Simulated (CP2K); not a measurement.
GeS:

```
Ge S
1.0
    10.48100    0.00000    0.00000
     0.00000    3.64600    0.00000
     0.00000    0.00000    4.29900
Ge S
4 4
Direct
  0.87790 0.75000 0.87230
  0.62210 0.25000 0.37230
  0.37790 0.75000 0.62770
  0.12210 0.25000 0.12770
  0.15050 0.75000 0.49770
  0.34950 0.25000 0.99770
  0.65050 0.75000 0.00230
  0.84950 0.25000 0.50230
```

- Program: CP2K 2026.2
- Task: single point
- Functional: PBE
- Potentials or basis: POTENTIAL_UZH Ge GTH-PBE-q4, S GTH-PBE-q6; TZVP-MOLOPT-PBE-GTH basis
- Density cutoff: 6123 eV
- k mesh: 3 × 7 × 6
- Occupations: fermi-dirac, width 0.05 eV
- Spin: no spin polarisation

On this cell: pressure 3.0 GPa; largest force 0.252 eV/Å; band gap on the k mesh 1.13 eV, direct.

The same run follows on a disturbed copy (atoms moved at random, drawn with an rms of 0.05 Å):

```xyz
8
Lattice="10.4810 0.0000 0.0000 0.0000 3.6460 0.0000 0.0000 0.0000 4.2990" Properties=species:S:1:pos:R:3 pbc="T T T"
Ge    9.2073    2.7029    3.7119
Ge    6.5346    0.8739    1.5914
Ge    3.9278    2.7565    2.7256
Ge    1.3142    0.9568    0.5312
S     1.5944    2.7199    2.1641
S     3.6756    0.9043    4.3285
S     6.8332    2.6874   -0.0055
S     8.8502    0.8934    2.1532
```

What changes?

The energy moves by +7.6 meV/atom; pressure 3.7 GPa; largest force 0.674 eV/Å; band gap on the k mesh 1.18 eV, direct.

Forces on the atoms (eV/Å):
```
Ge   0.144  0.060  0.323
Ge  -0.566 -0.017  0.125
Ge   0.535 -0.124 -0.232
Ge  -0.247 -0.213  0.022
S   -0.479  0.200  0.022
S    0.153  0.097  0.140
S   -0.141  0.090 -0.112
S    0.601 -0.093 -0.289
```

Stress tensor (GPa, compression positive):
```
 4.46 -0.03  0.01
-0.03  3.44  0.33
 0.01  0.33  3.15
```

Caveats: an odd mesh through Γ misses points on the zone boundary, where band edges often lie; the basis of atomic orbitals isn't converged, which shifts pressures, moduli and gaps.

Of two timed runs behind this (PBE single point; inputs of 8 atoms), the shorter took 28 s of wall time and the longer 41 s, on 3 MPI ranks of Arm Neoverse N1. Launch command: `OMP_NUM_THREADS=1 mpirun -n 3 cp2k.psmp -i ges_scf.inp -o ges_scf.out`. The hosts were shared, so the times are rough.
